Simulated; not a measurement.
NbRh:

```
Rh Nb
1.0
     2.84200    0.00000    0.00000
     0.00000    2.84200    0.00000
     0.00000    0.00000    3.80900
Rh Nb
1 1
Direct
  0.50000 0.50000 0.50000
  0.00000 0.00000 0.00000
```

Base run:

```yaml
Program: an electronic-structure code
Functional: PBEsol
Potentials_or_basis: all-electron LAPW, scalar-relativistic
Cutoff: 247 eV
Density_cutoff: 988 eV
Basis_error_allowed: 0.001 eV/atom
k_mesh: 9 × 9 × 7
Occupations: fermi-dirac, width 0.05 eV
Spin: no spin polarisation
```

Its results: pressure -1.0 GPa.

**Question.** The run is repeated on the same cell with these changes: functional from PBEsol to r2SCAN. What comes out?

**Answer.** Pressure 3.7 GPa.

Not every run made on this cell is shown here.

Of two timed runs behind this, the shorter needed 24 s of wall time and the longer 43 s, on one thread of Arm Neoverse N1 or Intel Xeon Platinum 8488C (Sapphire Rapids). Shared hosts; development build.
